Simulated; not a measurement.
# TiB under pressure

Level of theory: DFT PBE, scalar-relativistic, plane waves, PAW. Run with 420 eV cutoff, 14×14×14 k-mesh, Gaussian smearing of 0.10 eV, no spin polarisation.

Reference structure (relaxed):

```xyz
2
Lattice="0.0000 2.4798 2.4798 2.4798 0.0000 2.4798 2.4798 2.4798 0.0000" Properties=species:S:1:pos:R:3 pbc="T T T"
Ti    3.7197    3.7197    3.7197
B     0.0000    0.0000    0.0000
```

Cell and atoms are relaxed at each pressure within the symmetry of the start, at zero temperature, so transitions that lower the symmetry aren't seen. The k-mesh given is that at zero pressure and may differ at others. a, b and c are the lengths of the cell vectors above.

```
P (GPa) V (Å³/atom) V/V0  a (Å) b (Å) c (Å)
     -2        15.55  1.020  3.530  3.530  3.530
      0        15.25  1.000  3.507  3.507  3.507
      2        14.95  0.981  3.484  3.484  3.484
      5        14.57  0.955  3.454  3.454  3.454
     10        14.01  0.918  3.409  3.409  3.409
     20        13.11  0.860  3.335  3.335  3.335
     40        11.86  0.777  3.225  3.225  3.225
```

(1) What bulk modulus and pressure derivative fit these points?

## Answers

(1) A third-order Birch–Murnaghan fit gives B0 = 102 GPa and B0' = 3.6.

Timing: 7 of the runs behind this (inputs of 2 atoms) needed 4.3 to 17 s of wall time each (median 10 s), on 1 to 2 threads of Arm Neoverse V1 (where recorded). Among them: PBE cell relaxation, 4.3 s on 2 threads. Some hosts were shared with other jobs. The program was a development build.
